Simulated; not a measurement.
YPb3: pressure against volume

YPb3, Pm-3m, a = 4.807 Å. The structure is a COD entry; whether it is the stable form wasn't checked. The program: PBEsol, PAW, 420 eV, Γ-centred 10×10×10 mesh on 4 atoms, Gaussian smearing 0.10 eV; no spin polarisation. Symmetry fixes shape and atoms, so the cell is only scaled; pressure is positive in compression.

| V (Å³/atom) | P (GPa) |
| --- | --- |
| 26.105 | 4.05 |
| 26.938 | 1.85 |
| 27.771 | 0.00 |
| 28.604 | ? |
| 29.437 | -2.89 |

Problem. Take V0 = 27.771 Å³/atom, fit the third-order Birch–Murnaghan form to the other rows, and predict the missing pressure.

Solution. With the Eulerian strain f = ½[(V0/V)^(2/3) − 1] and y = P/[3f(1 + 2f)^(5/2)], the form is the line y = B0 + 1.5 B0 (B0′ − 4) f. Rows (f, y): 0.02105, 57.9; 0.01026, 57.1; -0.01905, 55.7. Means f = 0.004087, y = 56.900; Σ(Δf)² = 0.0008612, ΣΔfΔy = 0.04596; the slope is their ratio. y = 56.68 + 53.37 f GPa, so B0 = 56.7 GPa and B0′ = 4 + 2 × (53.37)/(3 × 56.68) = 4.63. At V = 28.604, f = -0.00976, y = 56.16 and P = -1.57 GPa. The run gave -1.57 GPa, the same to the digits shown.

Spin–orbit coupling is left out, which can shift energies with elements as heavy as these.

Cost: 5 runs of about 1.5 core-minutes in all, on Arm Neoverse V2 (shared hosts).